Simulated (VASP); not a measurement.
Crystal: Eu2O3.

```
Eu O
1.0
     3.78830    0.00000    0.00000
    -1.89415    3.28076    0.00000
     0.00000    0.00000    5.82084
Eu O
2 3
Cartesian
  0.0000 2.1872 1.4112
  1.8941 1.0936 4.4096
  0.0000 2.1872 3.7900
  1.8941 1.0936 2.0309
  0.0000 0.0000 0.0000
```

Measurements of this composition are mostly on another form, of space group No. 206.

* Program: VASP 6.6.1
* Task: relaxation of cell and atoms
* Functional: PBE
* Potentials or basis: VASP PAW PBE potentials, release 64 (Eu, O)
* Cutoff: 600 eV
* k mesh: 6 × 6 × 4
* Occupations: fermi-dirac, width 0.05 eV
* Spin: collinear spin, ferromagnetic start
* Starting moments: [7.0, 7.0, 0.0, 0.0, 0.0] μB

At the start: pressure 1.3 GPa; volume 14.47 Å³/atom.

**Question.** How do energy, volume and symmetry change on relaxing?

**Answer.** Over 16 steps the energy falls by 2.4 meV/atom and the volume is 14.72 Å³/atom (+1.7 %); space group P-3m1 (No. 164, to 0.05 Å); moment 12.00 μB per cell.

Step by step:
| step | energy change (eV) | largest force (eV/Å) | pressure (GPa) | volume (Å³) |
| --- | --- | --- | --- | --- |
| 1 | 0.0000 | 0.0988 | 1.25 | 72.34 |
| 2 | -0.0063 | 0.1129 | -0.32 | 73.53 |
| 3 | -0.0062 | 0.1137 | -0.51 | 73.58 |
| 4 | -0.0095 | 0.0752 | -0.40 | 73.72 |
| 5 | -0.0099 | 0.1001 | -0.32 | 73.80 |
| 6 | -0.0114 | 0.0591 | 0.17 | 73.48 |
| 7 | -0.0114 | 0.0439 | 0.47 | 73.35 |
| 8 | -0.0114 | 0.0520 | 0.35 | 73.40 |
| 9 | -0.0117 | 0.0608 | -0.22 | 73.64 |
| 10 | -0.0118 | 0.0263 | 0.02 | 73.55 |
| 11 | -0.0119 | 0.0157 | 0.09 | 73.59 |
| 12 | -0.0118 | 0.0310 | -0.09 | 73.69 |
| 13 | -0.0119 | 0.0162 | -0.20 | 73.63 |
| 14 | -0.0119 | 0.0006 | -0.10 | 73.61 |
| 15 | -0.0119 | 0.0043 | -0.04 | 73.60 |
| 16 | -0.0119 | 0.0039 | 0.01 | 73.61 |

Final structure:
```
Eu O
1.0
     3.78074    0.00000    0.00000
    -1.89037    3.27421    0.00000
     0.00000    0.00000    5.94603
Eu O
2 3
Cartesian
  0.0000 2.1828 1.4570
  1.8904 1.0914 4.4891
  0.0000 2.1828 3.8530
  1.8904 1.0914 2.0930
  0.0000 0.0000 0.0000
```

Caveat: without U or exact exchange the f levels are misplaced, which can close gaps and shift moments and volumes.

Time and hardware: the PBE cell relaxation behind this (5 atoms in its input) needed 28 min of wall time on one MPI rank of AMD EPYC 9R45 (Zen 5). The command was `mpirun -np 1 vasp_std > vasp.out`. The host was shared with other jobs.
